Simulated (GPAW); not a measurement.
# GaAs (F-43m) in GPAW: notebook, part 2 of 2

GPAW 26.7.0.

## Step 4: Equation of state, revPBE

The input, run.py:

```python
from ase.eos import EquationOfState
from ase.io import Trajectory, read
from ase.units import GPa
from gpaw import GPAW, PW

atoms = read('GaAs.xyz')

traj = Trajectory('eos.traj', 'w')
volumes, energies = [], []
for x in [0.94, 0.96, 0.98, 1.0, 1.02, 1.04, 1.06]:
    a = atoms.copy()
    a.set_cell(atoms.cell * x**(1 / 3), scale_atoms=True)
    calc = GPAW(mode=PW(600),
                xc='revPBE',
                kpts={'size': (8, 8, 8), 'gamma': True},
                occupations={'name': 'fermi-dirac', 'width': 0.05},
                nbands=11,
                convergence={'density': 1e-05, 'energy': 1e-05},
                maxiter=150,
                txt=f'eos-{x:.2f}.txt')
    a.calc = calc
    energies.append(a.get_potential_energy(force_consistent=True))
    volumes.append(a.get_volume())
    p = -a.get_stress()[:3].mean() / GPa
    calc.write(f'eos-{x:.2f}.gpw')
    traj.write(a)
    print(f'{x:.2f} {volumes[-1]:10.4f} A^3 {energies[-1]:14.6f} eV {p:9.3f} GPa', flush=True)

v0, e0, B = EquationOfState(volumes, energies, eos='birchmurnaghan').fit()
print(f'V0 = {v0:.4f} A^3, E0 = {e0:.6f} eV, B0 = {B / GPa:.2f} GPa')
```

The input, GaAs.xyz:

```xyz
2
Lattice="0.0000000000 2.8268500000 2.8268500000 2.8268500000 0.0000000000 2.8268500000 2.8268500000 2.8268500000 0.0000000000" Properties=species:S:1:pos:R:3 pbc="T T T"
As     4.2402750000      4.2402750000      4.2402750000
Ga     0.0000000000      0.0000000000      0.0000000000
```

Potentials or basis: the program's PAW data sets (release 1.2.1) made for this functional, pw.

The run is started by

```sh
$ OMP_NUM_THREADS=1 python run.py
```

Log:

```text
__  _  _
 | _ |_)|_||  |
 |__||  | ||/\| - 26.7.0

Input parameters:
  mode=PW(ecut=600.0),
  convergence={'density': 1e-05, 'energy': 1e-05},
  kpts=MonkhorstPack(size=(8, 8, 8), gamma=True),
  maxiter=150,
  nbands=11,
  occupations=Occupations(name='fermi-dirac', width=0.05),
  xc=XC(name='revPBE')

Diagonalizing LCAO Hamiltonian
Converting LCAO to pw mode

                    As

       Ga

Atoms  # Å, Bohr magnetons
|   | symbol |        x |        y |        z |    initial magnetic moments |
|---|--------|----------|----------|----------|-----------------------------|
| 0 |     As | 4.153714 | 4.153714 | 4.153714 | ( 0.0000,  0.0000,  0.0000) |
| 1 |     Ga | 0.000000 | 0.000000 | 0.000000 | ( 0.0000,  0.0000,  0.0000) |

Unit cell  # Å
| periodic |        x |        y |        z |  lengths |    angles |
|----------|----------|----------|----------|----------|-----------|
|      yes | 0.000000 | 2.769143 | 2.769143 | 3.916160 | 60.000000 |
|      yes | 2.769143 | 0.000000 | 2.769143 | 3.916160 | 60.000000 |
|      yes | 2.769143 | 2.769143 | 0.000000 | 3.916160 | 60.000000 |

Number of symmetries: 24
Symmetry operations  # r_c * U_cc + t_c -> r_c
|    | kind |            matrix            |
|----|------|------------------------------|
|  0 |  E   |  1, 0, 0,  0, 1, 0,  0, 0, 1 |
|  1 |  σ   |  1, 0, 0,  0, 0, 1,  0, 1, 0 |
|  2 |  σ   |  1, 0,-1,  0, 1,-1,  0, 0,-1 |
|  3 |  C3  |  1, 0,-1,  0, 0,-1,  0, 1,-1 |
|  4 |  C3  |  1,-1, 0,  0,-1, 1,  0,-1, 0 |
|  5 |  σ   |  1,-1, 0,  0,-1, 0,  0,-1, 1 |
|  6 |  σ   |  0, 1, 0,  1, 0, 0,  0, 0, 1 |
|  7 |  C3  |  0, 1, 0,  0, 0, 1,  1, 0, 0 |
|  8 |  C2  |  0, 1,-1,  1, 0,-1,  0, 0,-1 |
|  9 |  S4  |  0, 1,-1,  0, 0,-1,  1, 0,-1 |
| 10 |  C3  |  0, 0, 1,  1, 0, 0,  0, 1, 0 |
| 11 |  σ   |  0, 0, 1,  0, 1, 0,  1, 0, 0 |
| 12 |  S4  |  0, 0,-1,  1, 0,-1,  0, 1,-1 |
| 13 |  C3  |  0, 0,-1,  0, 1,-1,  1, 0,-1 |
| 14 |  S4  |  0,-1, 1,  1,-1, 0,  0,-1, 0 |
| 15 |  C2  |  0,-1, 1,  0,-1, 0,  1,-1, 0 |
| 16 |  C3  |  0,-1, 0,  1,-1, 0,  0,-1, 1 |
| 17 |  S4  |  0,-1, 0,  0,-1, 1,  1,-1, 0 |
| 18 |  S4  | -1, 1, 0, -1, 0, 1, -1, 0, 0 |
| 19 |  C3  | -1, 1, 0, -1, 0, 0, -1, 0, 1 |
| 20 |  C3  | -1, 0, 1, -1, 1, 0, -1, 0, 0 |
| 21 |  S4  | -1, 0, 1, -1, 0, 0, -1, 1, 0 |
| 22 |  σ   | -1, 0, 0, -1, 1, 0, -1, 0, 1 |
| 23 |  C2  | -1, 0, 0, -1, 0, 1, -1, 1, 0 |

BZ-sampling:
  Number of BZ points: 512
  Number of IBZ points: 29

  Monkhorst-Pack size: [8, 8, 8]
  Monkhorst-Pack shift: [0.0625, 0.0625, 0.0625]

K-points  # in reciprocal-cell coordinates
[... 61 lines left out ...]
    Using partial waves for As as LCAO basis

  Ga:
    name:    Gallium
    Z:       31.0
    valence: 3
    core:    28
    charge:  0.0  # [|e|]
    compensation charges:
      type: gauss
      rc: 0.37  # [Å]
      lmax: 2
    cutoffs:
      filter: 2.06  # [Å]
      core: 4.17  # [Å]
    projectors
    | kind |    occ | energy [eV] | rcut [Å] |
    |------|--------|-------------|----------|
    |   4s |  2.000 |      -8.879 |    1.164 |
    |   4p |  1.000 |      -2.530 |    1.164 |
    |    s |        |      18.332 |    1.164 |
    |    p |        |      24.682 |    1.164 |
    |    d |        |       0.000 |    1.164 |

    Using partial waves for Ga as LCAO basis

Reference energy: -114396.396665  # eV

eigensolver:
  PPCG
  Converge bands: occupied
  niter=2

density mixing:
  MSR1-Mixer
  Pratt-step length: 0.05
  Maximum mixing coefficient: 0.75
  Old densities: 10
  SVD Regularization: 0.005
  Good broyden scale: 1.0
  Trust region scale: 1.0
  Backstep threshold: 4.0
  History deletion threshold: 6.0
  Fourier metric: weight=20.0, sigma=0.015

occupation numbers:
  Fermi-Dirac:
    width: 0.0500  # eV

poisson solver:
  ecut: 4800.0  # eV

xc functional:
  name: revPBE with 2 nearest neighbor stencil

convergence criteria:
- Maximum integral of absolute [dens]ity change: 1e-05 electrons / valence electron
- Maximum [total energy] change in last 3 cyles: 1e-05 eV / valence electron
- Maximum integral of absolute [eigenst]ate change: 4e-08 eV^2 / valence electron
maximum number of iterations: 150

SCF iterations
|iter     | |      energy | eigst |  dens |
|---------|-|-------------|-------|-------|
|iter:   1| |   -7.555833 | -0.63 |       |
|iter:   2| |   -7.540008 | -3.04 | -0.89 |
|iter:   3| |   -7.480132 | -2.11 | -0.92 |
|iter:   4| |   -7.484529 | -3.53 | -1.51 |
|iter:   5| |   -7.485266 | -4.47 | -2.02 |
|iter:   6| |   -7.485305 | -5.77 | -2.75 |
|iter:   7| |   -7.485307c| -7.26 | -3.49 |
|iter:   8| |   -7.485307c| -8.22c| -4.06 |
|iter:   9| |   -7.485307c| -8.69c| -5.12c|

Converged in 9 steps
Energy contributions relative to reference atoms: (reference = -114396.396665)

Energy contributions:
  Kinetic:          36.095512
  Coulomb:         -31.469395
  Zero:              0.014551
  External:          0.000000
  Xc:              -12.125975
  Entropy:          -0.000000
  Spinorbit:         0.000000
  ----------------------------
  Free energy:      -7.485307
  Extrapolated:     -7.485307

dipole moment: (-10.555481, -10.555481, -10.555481)  # |e|*Ang

Fermi level: 6.266
Eigenvalues  # (at kpt = [0.000, 0.000, 0.000])
| band index |      eig [eV] | occ [0-2] |
|------------|---------------|-----------|
|          0 |        -7.468 |     2.000 |
|          1 |         5.665 |     2.000 |
|          2 |         5.665 |     2.000 |
|          3 |         5.665 |     2.000 |
|          4 |         6.825 |     0.000 |
|          5 |         9.473 |     0.000 |
|          6 |         9.473 |     0.000 |
|          7 |         9.473 |     0.000 |
|          8 |        13.668 |     0.000 |
|          9 |        15.876 |     0.000 |
|         10 |        15.876 |     0.000 |

Gap: 1.160 eV
Transition (v -> c):
  (s=0, k=0, n=3, [0.00, 0.00, 0.00]) -> (s=0, k=0, n=4, [0.00, 0.00, 0.00])
No difference between direct/indirect transitions

Stress tensor  # eV/Ang^3
|         x |         y |         z |
|-----------|-----------|-----------|
| -0.073630 |  0.000000 |  0.000000 |
|  0.000000 | -0.073630 |  0.000000 |
|  0.000000 |  0.000000 | -0.073630 |

# Writing to eos-0.94.gpw (mode='')
```

stdout:

```text
0.94    42.4684 A^3      -7.485307 eV    11.797 GPa
0.96    43.3720 A^3      -7.545495 eV     9.571 GPa
0.98    44.2756 A^3      -7.593779 eV     7.571 GPa
1.00    45.1792 A^3      -7.631364 eV     5.774 GPa
1.02    46.0828 A^3      -7.659340 eV     4.159 GPa
1.04    46.9863 A^3      -7.678682 eV     2.711 GPa
1.06    47.8899 A^3      -7.690293 eV     1.418 GPa
<dir> UserWarning: The minimum volume of your fit is not in your volumes.  You may not have a minimum in your dataset!
  warnings.warn(
V0 = 48.9941 A^3, E0 = -7.695065 eV, B0 = 58.88 GPa
```

eos-1.00.txt:

```text
SCF iterations
|iter     | |      energy | eigst |  dens |
|---------|-|-------------|-------|-------|
|iter:   1| |   -7.698111 | -0.66 |       |
|iter:   2| |   -7.682678 | -3.04 | -0.89 |
|iter:   3| |   -7.626890 | -2.17 | -0.92 |
|iter:   4| |   -7.630738 | -3.69 | -1.52 |
|iter:   5| |   -7.631322 | -4.54 | -2.03 |
[... 35 lines left out ...]
|          9 |        15.064 |     0.000 |
|         10 |        15.064 |     0.000 |

Gap: 0.676 eV
Transition (v -> c):
  (s=0, k=0, n=3, [0.00, 0.00, 0.00]) -> (s=0, k=0, n=4, [0.00, 0.00, 0.00])
No difference between direct/indirect transitions

Stress tensor  # eV/Ang^3
|         x |         y |         z |
|-----------|-----------|-----------|
| -0.036037 |  0.000000 |  0.000000 |
|  0.000000 | -0.036037 | -0.000000 |
|  0.000000 | -0.000000 | -0.036037 |

# Writing to eos-1.00.gpw (mode='')
```

What came out:

| Property | Result |
| --- | --- |
| Equilibrium volume | 24.50 Å³/atom (rough: see the caveat) |
| Bulk modulus | 59 GPa (rough) |

Energy against volume, from the lowest point:
| volume (Å³/atom) | energy (meV/atom) |
| --- | --- |
| 21.234 | 102.49 |
| 21.686 | 72.40 |
| 22.138 | 48.26 |
| 22.590 | 29.46 |
| 23.041 | 15.48 |
| 23.493 | 5.81 |
| 23.945 | 0.00 |

Caveat: the minimum lies near or beyond the end of the volumes run.

## Step 5: Equation of state, BLYP

run.py: that of step 4 with these lines changed.

```diff
@@ -1,7 +1,17 @@
 from ase.eos import EquationOfState
-from ase.io import Trajectory, read
+from ase.io import Trajectory
+from ase.spacegroup import crystal
 from ase.units import GPa
-from gpaw import GPAW, PW
+from gpaw import GPAW, PW, setup_paths
 
-atoms = read('GaAs.xyz')
+setup_paths.insert(0, '.')
+
+# As 4c
+# Ga 4a
+atoms = crystal(['As', 'Ga'],
+                basis=[[0.25, 0.25, 0.25],
+                       [0.0, 0.0, 0.0]],
+                spacegroup=216, setting=1,  # F-43m
+                cellpar=[5.6537, 5.6537, 5.6537, 90.0, 90.0, 90.0],
+                primitive_cell=True)
 
@@ -13,3 +23,3 @@
     calc = GPAW(mode=PW(600),
-                xc='revPBE',
+                xc='BLYP',
                 kpts={'size': (8, 8, 8), 'gamma': True},
@@ -18,2 +28,3 @@
                 convergence={'density': 1e-05, 'energy': 1e-05},
+                eigensolver='davidson',
                 maxiter=150,
```

Potentials or basis: PAW data sets generated in the run's folder for this functional, pw.

The run is started by

```sh
$ gpaw-setup -f BLYP As Ga
$ OMP_NUM_THREADS=1 python run.py
```

It converged, with:

- Equilibrium volume: 25.38 Å³/atom (rough: see the caveat)
- Bulk modulus: 49 GPa (rough)

Energy against volume, from the lowest point:
```tsv
volume (Å³/atom)	energy (meV/atom)
21.234	135.52
21.686	99.72
22.138	69.98
22.590	45.68
23.041	26.26
23.493	11.20
23.945	0.00
```

Caveat: the minimum lies near or beyond the end of the volumes run.

## Step 6: Band structure, PBE

The input, run.py:

```python
from ase.dft.bandgap import bandgap
from ase.io import write
from ase.spacegroup import crystal
from gpaw import GPAW

# As 4c
# Ga 4a
atoms = crystal(['As', 'Ga'],
                basis=[[0.25, 0.25, 0.25],
                       [0.0, 0.0, 0.0]],
                spacegroup=216, setting=1,  # F-43m
                cellpar=[5.6537, 5.6537, 5.6537, 90.0, 90.0, 90.0],
                primitive_cell=True)

calc = GPAW(mode='lcao',
            h=0.16,
            basis='dz(dzp)',
            xc='PBE',
            kpts={'size': (8, 8, 8), 'gamma': True},
            occupations={'name': 'fermi-dirac', 'width': 0.05},
            convergence={'density': 1e-05, 'energy': 1e-05},
            maxiter=150,
            txt='gpaw.txt')
atoms.calc = calc
energy = atoms.get_potential_energy()
forces = atoms.get_forces()
calc.write('gs.gpw')
write('result.traj', atoms)
print(f'Energy: {energy:.6f} eV')
print('Forces (eV/A):')
print(forces.round(4))
print('Fermi level:', round(calc.get_fermi_level(), 4), 'eV')
print(f'Gap: {bandgap(calc)[0]:.4f} eV, direct: {bandgap(calc, direct=True)[0]:.4f} eV')

path = atoms.cell.bandpath('GXWKGLUWLK,UX', npoints=80, eps=1e-4)
bs_calc = calc.fixed_density(kpts=path, symmetry='off', txt='bands.txt')
bs = bs_calc.band_structure()
bs.write('bs.json')
print(f'Gap on the path: {bandgap(bs_calc)[0]:.4f} eV')
```

Potentials or basis: GPAW PAW data sets (gpaw-data 1.2.1), lcao:dz(dzp).

The run is started by

```sh
$ OMP_NUM_THREADS=1 python run.py
```

These settings aren't checked as converged: the numbers below hold their error.

What came out:

```yaml
Free_energy: -7.8602 eV
Band_gap_on_the_k_mesh: 0.53 eV, direct
Band_gap_along_the_path: 0.53 eV, direct
```

Caveat: the real-space grid adds noise to forces; the basis of atomic orbitals isn't converged, which shifts pressures, moduli and gaps.

## Step 7: Against experiment

Step 3. Against the measured gap of GaAs, 1.418 eV (direct; 300 K; “Evidence of valence band perturbations in GaAsN/GaAs(001): A combined variable-angle spectroscopic ellipsometry and modulated photoreflectance investigation”, 2008, arxiv:0805.2212), the calculated 0.58 eV is off by -0.84 eV. 3 values of this kind are on record (1.412 to 1.51 eV); this one was drawn at random among those near their median, those with a stated uncertainty first. Spin-orbit coupling on As, Ga is left out. The value is that of PBE in an atomic basis (GPAW PAW data sets (gpaw-data 1.2.1), lcao:dzp), whose error adds to the functional's,, without temperature or zero-point motion. Semilocal functionals fall short of measured gaps as a rule.
